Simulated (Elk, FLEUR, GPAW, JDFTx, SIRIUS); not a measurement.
**Fitting the PBEsol energy curve of Bi**

```cif
data_structure
_symmetry_space_group_name_H-M 'P 1'
_symmetry_Int_Tables_number 1
_cell_length_a 3.4319
_cell_length_b 3.4319
_cell_length_c 3.4319
_cell_angle_alpha 109.471
_cell_angle_beta 109.471
_cell_angle_gamma 109.471
_cell_volume 31.12
loop_
_atom_site_label
_atom_site_type_symbol
_atom_site_fract_x
_atom_site_fract_y
_atom_site_fract_z
_atom_site_occupancy
Bi1 Bi 0.00000 0.00000 0.00000 1
```

This isn't the form of Bi at room conditions, which is rhombohedral.

The cell was scaled at fixed shape and fractions and run with SIRIUS, PseudoDojo 0.4.1 PBEsol standard (scalar relativistic), cutoff 915 eV; PBEsol, k mesh 9 × 9 × 9 on the cell of 1 atom, fermi-dirac occupations of 0.05 eV, no spin polarisation, no spin-orbit coupling. Energies are those that the program minimises, any entropy of the smearing included. For a metal such a mesh isn't converged to the digits shown.

| V (Å³/atom) | energy over the lowest row (meV/atom) |
| --- | --- |
| 29.2499 | 4.29 |
| 29.8722 | 0.00 |
| 30.4946 | ? |
| 31.1169 | 5.99 |
| 31.7393 | 15.30 |
| 32.3616 | 28.17 |
| 32.9839 | 44.17 |

**Question.** Fit the third-order Birch-Murnaghan form, give V0, B0 and B′, and predict the energy left open.

**Answer.** With y = (V0/V)^(2/3), E = E0 + (9 V0 B0/16) [(y - 1)³ B′ + (y - 1)² (6 - 4y)]. Least squares through the rows shown give V0 = 30.0825 Å³/atom, E0 = -0.30 meV, B0 = 60.61 GPa (1 eV/Å³ = 160.218 GPa) and B′ = 4.67, with a largest miss of 0.02 meV. At V = 30.4946 the form with these constants gives 0.74 meV; the run gave 0.73 meV an atom. Other set-ups at this level, from all their volumes (Å³/atom, GPa): Elk, all-electron APW+lo, large basis: V0 30.083, B0 60.42; FLEUR, all-electron, FLAPW: V0 30.072, B0 60.43; GPAW, PAW data sets generated for this functional: V0 29.980, B0 59.69; JDFTx, PseudoDojo-SR-PBEsol-0.4.1-standard: V0 30.080, B0 60.58.

Wall times, where recorded: PBEsol equation of state in GPAW, 32 s on one thread of Intel Xeon 6975P-C (Granite Rapids). The hosts were shared with other jobs.
